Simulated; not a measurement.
The system is NiS.

```
Ni S
1.0
     3.42500    0.00000    0.00000
    -1.71250    2.96614    0.00000
     0.00000    0.00000    5.34000
Ni S
2 2
Direct
  0.00000 0.00000 0.50000
  0.00000 0.00000 0.00000
  0.66667 0.33333 0.75000
  0.33333 0.66667 0.25000
```

Base run:

| Item | Value |
| --- | --- |
| Program | unnamed code |
| Functional | PBEsol |
| Potentials or basis | all-electron LAPW, scalar-relativistic |
| Cutoff | 267 eV |
| Density cutoff | 1067 eV |
| Basis error allowed | 0.001 eV/atom |
| k mesh | 9 × 9 × 5 |
| Occupations | fermi-dirac, width 0.05 eV |
| Spin | collinear spin, ferromagnetic start |
| Starting moments | [1.0, 1.0, 0.0, 0.0] μB |

Its results: band gap on the k mesh none (metal or under the smearing width); pressure -8.4 GPa; net moment 0.00 μB per cell.

Question: The run is repeated on the same cell with these changes: basis error allowed from 0.001 eV/atom to 0.002 eV/atom; hubbard terms from none to Ni d U = 2 eV. What comes out?

Answer: Band gap on the k mesh 0.10 eV, indirect (least direct gap 0.35 eV); pressure -2.9 GPa; net moment 0.00 μB per cell; site moments Ni +0.91, -0.91; S -0.00 μB.

Caveats: the magnetic state may not be the lowest (some runs); U is the effective U less J, on atomic orbitals that reach past the spheres (some runs); an odd mesh through Γ misses points on the zone boundary, where band edges often lie (some runs).

Not every run made on this cell is shown here.

Of two timed runs behind this (inputs of 4 atoms), the shorter took 26 s of wall time and the longer 63 s, on 4 threads of Intel Xeon 6975P-C (Granite Rapids) or Intel Xeon Platinum 8375C (Ice Lake). Among them: PBEsol single point, 26 s. Launch command: `dft run input.yaml --threads 4 --pin off --max-ram 12288MiB --backend cpu --events-out ev --progress --plain --runs-dir out`. The hosts were shared, so the times are rough. The program was a development build.
